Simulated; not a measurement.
CoGe:

```
CELL_PARAMETERS angstrom
4.57947 0.00000 0.00000
0.00000 4.57947 0.00000
0.00000 0.00000 4.57947
ATOMIC_POSITIONS crystal
Ge 0.16019 0.33981 0.66019
Ge 0.33981 0.66019 0.16019
Ge 0.66019 0.16019 0.33981
Ge 0.83981 0.83981 0.83981
Co 0.86317 0.63683 0.36317
Co 0.63683 0.36317 0.86317
Co 0.36317 0.86317 0.63683
Co 0.13683 0.13683 0.13683
```

The cell is a database's computed one.

Alike in all runs: program unnamed; functional PBEsol; potentials or basis built-in PAW; cutoff 420 eV (not typed: the program's choice for these potentials); k mesh 5 × 5 × 5; occupations fermi-dirac, width 0.05 eV.

Problem. Only the start or the spin constraint differs. Which run ends lowest in energy?
A. collinear spin, program default start; fixed moment 0
B. collinear spin, ferromagnetic start of up to 2 μB; fixed moment 8
C. collinear spin, ferromagnetic start of up to 0.5 μB; fixed moment 2
D. collinear spin, ferromagnetic start of up to 2.5 μB; fixed moment 10
E. collinear spin, ferromagnetic start of up to 1.5 μB; fixed moment 6
F. collinear spin, ferromagnetic start of up to 1 μB; fixed moment 4

Solution. A.

| start | free energy over the lowest (meV/atom) | net moment (μB) | site or absolute moments (μB) | gap |
| --- | --- | --- | --- | --- |
| collinear spin, ferromagnetic start of up to 0.5 μB; fixed moment 2 | 38.8 | 2.00 | Ge -0.00; Co +0.51 | - |
| collinear spin, ferromagnetic start of up to 1 μB; fixed moment 4 | 116.8 | 4.00 | Ge +0.02; Co +0.98 | - |
| collinear spin, ferromagnetic start of up to 1.5 μB; fixed moment 6 | 280.5 | 6.00 | Ge +0.06; Co +1.38 | - |
| collinear spin, ferromagnetic start of up to 4 μB; fixed moment 16 | 2506.2 | 16.00 | Ge +0.48; Co +2.77 | - |
| collinear spin, ferromagnetic start of up to 2 μB; fixed moment 8 | 519.0 | 8.00 | Ge +0.13; Co +1.74 | - |
| collinear spin, ferromagnetic start of up to 3 μB; fixed moment 12 | 1299.1 | 12.00 | Ge +0.29; Co +2.32 | - |
| collinear spin, ferromagnetic start of up to 2.5 μB; fixed moment 10 | 853.0 | 10.00 | Ge +0.20; Co +2.05 | - |
| collinear spin, program default start; fixed moment 0 | 0.0 | 0.00 | - | - |

All polarised runs hold their moment fixed, so the table maps the energy against it. A still lower state may exist.

Caveats: the total moment is fixed, so each spin has its own Fermi level; forces of over 1 eV/Å show positions far from the minimum, so gaps and moduli don't describe the material at rest (some runs).

Cost: 8 timed runs behind this (PBEsol single point; inputs of 8 atoms) took 3.9 to 7.9 s of wall time each (median 5.3 s), on 4 threads of Arm Neoverse V2. Launch command: `dft run input.yaml --threads 4 --pin off --max-ram 11264MiB --backend cpu --events-out ev --progress --plain --runs-dir out`. The hosts were shared, and the program was a development build.
